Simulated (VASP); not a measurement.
# Settings for BN: relaxation with set parts of the cell free

BN, sheet, 2 atoms in the cell. PBE, constrained relaxation; PAW potentials B, N (PBE set). VASP 6.6.1.

Wanted: in-plane lengths a, b within 0.2 %.

The series start from Vacuum (Å): 12; Cutoff ENCUT (eV): 550; k mesh: 13 × 13 × 1; EDIFFG: -0.01. Each series keeps the choices made before it, and each single choice may use up half of a tolerance. Times cover all steps of a run.

## Vacuum (Å)

| Vacuum (Å) | In-plane lengths a, b, largest deviation against the largest value | Time (s) |
|---|---|---|
| 8 | 0.0011 % | 41 |
| 12 | 0.00023 % | 71 |
| 16 | 0 % | 102 |
| 20 (reference) | 0 % | 126 |

Chosen: 8, the loosest value from which every tighter one stays within half of the tolerance.

## Cutoff ENCUT (eV)

| Cutoff ENCUT (eV) | In-plane lengths a, b, largest deviation against the largest value | Time (s) |
|---|---|---|
| 350 | 0.9 % | 22 |
| 400 | 0.35 % | 31 |
| 450 | 0.07 % | 35 |
| 500 | 0.01 % | 34 |
| 550 | 0.00069 % | 41 |
| 600 | 0.01 % | 43 |
| 700 (reference) | 0 % | 54 |

Chosen: 450.

## k mesh

| k mesh | In-plane lengths a, b, largest deviation against the largest value | Time (s) |
|---|---|---|
| 7 × 7 × 1 | 0.00046 % | 18 |
| 10 × 10 × 1 | 0.00023 % | 28 |
| 13 × 13 × 1 | 0 % | 35 |
| 17 × 17 × 1 | 0 % | 61 |
| 23 × 23 × 1 (reference) | 0 % | 98 |

Chosen: 7 × 7 × 1.

## EDIFFG

| EDIFFG | In-plane lengths a, b, largest deviation against the largest value | Time (s) |
|---|---|---|
| -0.05 | 0.089 % | 15 |
| -0.02 | 0 % | 17 |
| -0.01 | 0 % | 18 |
| -0.005 (reference) | 0 % | 19 |

Chosen: -0.05.

## All choices together

| Input | In-plane lengths a, b, largest deviation against the largest value | Time (s) |
|---|---|---|
| cell relaxed without constraints, so the vacuum is free to shrink (naive) | 0.0051 % | 70 |
| chosen settings | 0.16 % | 15 |
| reference settings throughout | 0 % | 518 |

The tolerance is met.

Values of the reference run: In-plane lengths a, b: 2.512, 4.351 Å.

## The input

INCAR.step1:
```
SYSTEM = BN
ALGO = Normal
EDIFF = 1E-7
EDIFFG = -0.05
ENCUT = 450
IBRION = 2
ISIF = 3
ISMEAR = 0
ISYM = 0
KPAR = 2
LASPH = .True.
LATTICE_CONSTRAINTS = .TRUE. .TRUE. .FALSE.
LCHARG = .False.
LREAL = .False.
LWAVE = .False.
NELM = 100
NSW = 50
POTIM = 0.5
PREC = Accurate
SIGMA = 0.05
```

INCAR.step3:
```
SYSTEM = BN
ALGO = Normal
EDIFF = 1E-7
ENCUT = 450
ISIF = 2
ISMEAR = 0
ISYM = 0
KPAR = 2
LASPH = .True.
LCHARG = .False.
LREAL = .False.
LWAVE = .False.
NELM = 100
NSW = 0
PREC = Accurate
SIGMA = 0.05
```

KPOINTS:
```
Automatic mesh
0
Gamma
  7 7 1
  0 0 0
```

POSCAR.step1:
```
BN
1.0
    2.5522890000      0.0000000000      0.0000000000
    3.8284320000      2.2103460000      0.0000000000
    0.0000000000      0.0000000000      8.0002240000
B N
1 1
Direct
    0.0082780000     -0.0004460000      0.4999860000
    0.9917220000      0.6671130000      0.5000140000
```

POSCAR.step3:
```
BN
1.0
    2.5101583061     -0.0024575428      0.0000000000
    3.7631106015      2.1707537320      0.0000000000
    0.0000000000      0.0000000000      8.0002240000
B N
1 1
Direct
    0.0003124220      0.9998680434      0.4999957253
    0.9996875780      0.6667989566      0.5000042747
```

Commands (each step's output is kept before the next begins):
```
cat potpaw_PBE.64/B/POTCAR potpaw_PBE.64/N/POTCAR > POTCAR
cp INCAR.step1 INCAR
cp POSCAR.step1 POSCAR
mpirun -np 8 vasp_std > vasp.out
cp CONTCAR POSCAR
mpirun -np 8 vasp_std > vasp.out
cp CONTCAR POSCAR
cp INCAR.step3 INCAR
cp POSCAR.step3 POSCAR
mpirun -np 8 vasp_std > vasp.out
```

The naive input happens to agree within the tolerance here, in 70 s.

The chosen input took VASP 6.6.1 15 s on 8 cores (Intel Xeon 6975P-C (Granite Rapids)), a shared host.
